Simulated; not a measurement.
A run of the program is set up as follows.

input.yaml

```yaml
crystal:
  lattice:
    - [1.7487, 1.0096124157, 6.827]
    - [-1.7487, 1.0096124157, 6.827]
    - [0.0, -2.0192248315, 6.827]
  atoms:
    - { symbol: Ag, position: [0.844, 0.844, 0.844] }
    - { symbol: Cr, position: [0.0, 0.0, 0.0], spin: 3.0 }
    - { symbol: S, position: [0.2659, 0.2659, 0.2659] }
    - { symbol: S, position: [0.7287, 0.7287, 0.7287] }
hamiltonian:
  xc: revpbe
  pseudopotentials: { kind: paw }
  dispersion: d4
magnetization:
  spin_polarized: true
kpoints:
  mp_grid: { grid: [9, 9, 9] }
scf:
  occupations: { method: fermi_dirac, width: 0.05 }
output:
  forces: true
  stress: true
  write_density: true
  write_potential: true
  elf: true
  volumetric_format: npy
relax:
  f_tol: 0.01
  max_steps: 40
  cell: { stress_tol: 0.05 }
```

Potentials or basis: built-in PAW.

The run is started by

```sh
$ dft run input.yaml --threads 2 --pin off --max-ram 5632MiB --backend cpu --events-out ev --progress --plain --runs-dir out
```

Question: What does it give for the absolute moment?

Answer: 3.22 μB per cell.

Question: Predict the relaxed cell.

Answer: a = 7.060 Å, b = 7.060 Å, c = 7.060 Å, α = 28.14°, β = 28.14°, γ = 28.14°.

Final structure:
```cif
data_structure
_symmetry_space_group_name_H-M 'P 1'
_symmetry_Int_Tables_number 1
_cell_length_a 7.0604
_cell_length_b 7.0604
_cell_length_c 7.0604
_cell_angle_alpha 28.142
_cell_angle_beta 28.142
_cell_angle_gamma 28.142
_cell_volume 69.17
loop_
_atom_site_label
_atom_site_type_symbol
_atom_site_fract_x
_atom_site_fract_y
_atom_site_fract_z
_atom_site_occupancy
Ag1 Ag 0.84504 0.84504 0.84504 1
Cr1 Cr 0.99938 0.99938 0.99938 1
S1 S 0.26644 0.26644 0.26644 1
S2 S 0.72774 0.72774 0.72774 1
```

Caveat: a cell with one magnetic atom can't hold antiferromagnetic order, which such compounds often take.

Run time: the revPBE+D4 cell relaxation behind this (4 atoms in its input) needed 35 s of wall time on 2 threads of AMD EPYC 9R45 (Zen 5), with a peak memory of 0.7 GiB. The host was shared, and the program was a development build.
